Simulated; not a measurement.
## Calculated ⁵¹V NMR of the central transition for V₂Se₂O₉

Cell: a Materials Project structure (computed, not necessarily an observed phase), atoms as given.

```
V Se O
1.0
     8.18169    0.00000    0.00000
     0.00000   10.52712    0.00000
    -6.32191    0.00000    8.66192
V Se O
8 8 36
Direct
  0.12751 0.46822 0.28244
  0.87249 0.96822 0.21756
  0.87249 0.53178 0.71756
  0.12751 0.03178 0.78244
  0.48134 0.39577 0.70788
  0.51867 0.89577 0.79212
  0.51867 0.60423 0.29212
  0.48134 0.10423 0.20788
  0.25098 0.16315 0.36199
  0.74902 0.66315 0.13801
  0.74902 0.83685 0.63801
  0.25098 0.33685 0.86199
  0.81215 0.34540 0.37159
  0.18785 0.84540 0.12841
  0.18785 0.65460 0.62841
  0.81215 0.15460 0.87159
  0.05303 0.41179 0.11782
  0.94697 0.91179 0.38218
  0.94697 0.58821 0.88218
  0.05303 0.08821 0.61782
  0.25301 0.32177 0.41818
  0.74699 0.82176 0.08181
  0.74699 0.67824 0.58181
  0.25301 0.17824 0.91819
  0.86770 0.42715 0.26293
  0.13230 0.92715 0.23708
  0.13230 0.57285 0.73708
  0.86770 0.07285 0.76292
  0.00765 0.63892 0.23613
  0.99235 0.13892 0.26387
  0.99235 0.36108 0.76387
  0.00765 0.86108 0.73613
  0.36127 0.54397 0.34896
  0.63873 0.04397 0.15104
  0.63873 0.45603 0.65104
  0.36127 0.95603 0.84896
  0.28263 0.52985 0.57908
  0.71737 0.02985 0.92092
  0.71737 0.47015 0.42092
  0.28263 0.97015 0.07908
  0.26213 0.31395 0.70729
  0.73787 0.81395 0.79271
  0.73787 0.68605 0.29271
  0.26213 0.18605 0.20729
  0.58530 0.22595 0.72444
  0.41470 0.72595 0.77556
  0.41470 0.77405 0.27556
  0.58530 0.27405 0.22444
  0.60289 0.44839 0.88219
  0.39711 0.94839 0.61781
  0.39711 0.55161 0.11781
  0.60289 0.05161 0.38219
```

Sites (sets of like atoms) are named by element and the number of their first atom in this list.

The numbers come from a DFT calculation (PBE, plane waves and PAW, scalar-relativistic, 420 eV cutoff, Γ-centred 4×3×3 k-points, Fermi–Dirac smearing 0.02 eV).

⁵¹V has I = 7/2 and Q = -52.00 mb (Pyykkö 2018); at 23.5 T its Larmor frequency is ν₀ = 263.5 MHz. Only the quadrupole interaction is simulated: positions count from each site's isotropic chemical shift, and J coupling is left out, as are shift anisotropy and dipolar coupling, which fast spinning averages.

**Question.** What does the ⁵¹V spectrum (fast magic-angle spinning) show for each site?

**Answer.** 

```
site         first shell  C_Q (MHz)     η  P_Q (MHz)  δ_QIS (ppm)  breadth (kHz)
  V1  5 O at 1.60–2.06 Å       2.82  0.43       2.91       -0.311          0.190
  V5  5 O at 1.61–1.99 Å       4.39  0.31       4.46       -0.730          0.442
```

δ_QIS = −(ν_Q²/30ν₀²)[I(I+1) − 3/4](1 + η²/3) × 10⁶ ppm with ν_Q = 3|C_Q|/[2I(2I−1)]; it falls as 1/B₀² in ppm, and the breadth as 1/B₀ in kHz.

The largest force is 1.4 eV/Å, so the atoms aren't at the calculated equilibrium and relaxing them would move these values.

The run behind this (52 atoms in its input) took 4.3 min (wall time) on 4 threads of Intel Xeon at 2.5 GHz (Skylake/Cascade Lake), with a peak memory of 4.9 GiB. The command was `dft run input.yaml --threads 4 --pin off --max-ram 8192MiB --backend cpu --events-out ev --progress --plain --runs-dir out`. The host was shared with other jobs. The program was a development build.
